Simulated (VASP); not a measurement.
# TiTe₂: core-level shifts with a core hole

TiTe₂, slab, 24 atoms in the cell. PBEsol, core levels, final state with a core hole; PAW potentials Te, Ti_sv (PBE set).

Element with the hole: Te; Shell: 3d; Electrons taken from the shell: 0.25; Excited electron: removed; Cell repeated: 2 × 2 × 1.

## Input

INCAR:
```
GGA = PS
PREC = Accurate
ENCUT = 350
EDIFF = 1E-5
LREAL = Auto
LASPH = True
ALGO = Normal
NELM = 120
LWAVE = False
LCHARG = False
ISMEAR = 0
SIGMA = 0.05
ICORELEVEL = 2
CLNT = 1
CLN = 3
CLL = 2
CLZ = 0.25
NBANDS = 116
NELECT = 192.0
```

KPOINTS:
```
k-points
0
Gamma
  3 3 1
```

POSCAR.step1:
```
TiTe2
1.0
    7.5540017752      0.0000000000      0.0000000000
   -3.7770008876      6.5419574376      0.0000000000
    0.0000000000      0.0000000000     24.9133488000
Te Te Ti
1 15 8
Direct
    0.3333333334      0.1666666667      0.4381325404
    0.1666666667      0.3333333333      0.3010434310
    0.1666666667      0.8333333333      0.3010434310
    0.6666666667      0.3333333333      0.3010434310
    0.6666666667      0.8333333333      0.3010434310
    0.3333333334      0.6666666667      0.4381325404
    0.8333333334      0.1666666667      0.4381325404
    0.8333333334      0.6666666667      0.4381325404
    0.1666666667      0.3333333333      0.5618674596
    0.1666666667      0.8333333333      0.5618674596
    0.6666666667      0.3333333333      0.5618674596
    0.6666666667      0.8333333333      0.5618674596
    0.3333333334      0.1666666667      0.6989565690
    0.3333333334      0.6666666667      0.6989565690
    0.8333333334      0.1666666667      0.6989565690
    0.8333333334      0.6666666667      0.6989565690
    0.0000000000      0.0000000000      0.3695879857
    0.0000000000      0.5000000000      0.3695879857
    0.5000000000      0.0000000000      0.3695879857
    0.5000000000      0.5000000000      0.3695879857
    0.0000000000      0.0000000000      0.6304120143
    0.0000000000      0.5000000000      0.6304120143
    0.5000000000      0.0000000000      0.6304120143
    0.5000000000      0.5000000000      0.6304120143
```

POSCAR.step2:
```
TiTe2
1.0
    7.5540017752      0.0000000000      0.0000000000
   -3.7770008876      6.5419574376      0.0000000000
    0.0000000000      0.0000000000     24.9133488000
Te Te Ti
1 15 8
Direct
    0.1666666667      0.3333333333      0.3010434310
    0.1666666667      0.8333333333      0.3010434310
    0.6666666667      0.3333333333      0.3010434310
    0.6666666667      0.8333333333      0.3010434310
    0.3333333334      0.1666666667      0.4381325404
    0.3333333334      0.6666666667      0.4381325404
    0.8333333334      0.1666666667      0.4381325404
    0.8333333334      0.6666666667      0.4381325404
    0.1666666667      0.3333333333      0.5618674596
    0.1666666667      0.8333333333      0.5618674596
    0.6666666667      0.3333333333      0.5618674596
    0.6666666667      0.8333333333      0.5618674596
    0.3333333334      0.1666666667      0.6989565690
    0.3333333334      0.6666666667      0.6989565690
    0.8333333334      0.1666666667      0.6989565690
    0.8333333334      0.6666666667      0.6989565690
    0.0000000000      0.0000000000      0.3695879857
    0.0000000000      0.5000000000      0.3695879857
    0.5000000000      0.0000000000      0.3695879857
    0.5000000000      0.5000000000      0.3695879857
    0.0000000000      0.0000000000      0.6304120143
    0.0000000000      0.5000000000      0.6304120143
    0.5000000000      0.0000000000      0.6304120143
    0.5000000000      0.5000000000      0.6304120143
```

Commands (each step's output is kept before the next begins):
```
cat potpaw_PBE.64/Te/POTCAR potpaw_PBE.64/Te/POTCAR potpaw_PBE.64/Ti_sv/POTCAR > POTCAR
cp POSCAR.step1 POSCAR
mpirun -np 4 vasp_std > vasp.out
rm WAVECAR CHG
cp POSCAR.step2 POSCAR
mpirun -np 4 vasp_std > vasp.out
```

## Result

Te 3d binding energy by site (the hole sits on the first atom of each POSCAR):

| Site | Against the first (eV) |
|---|---|
| first atom of POSCAR.step1 | 0.00 |
| first atom of POSCAR.step2 | -0.15 |

VASP 6.6.1 took 400 s on 4 cores (Intel Xeon Platinum 8259CL @ 2.50GHz (Skylake/Cascade Lake)), a shared host.
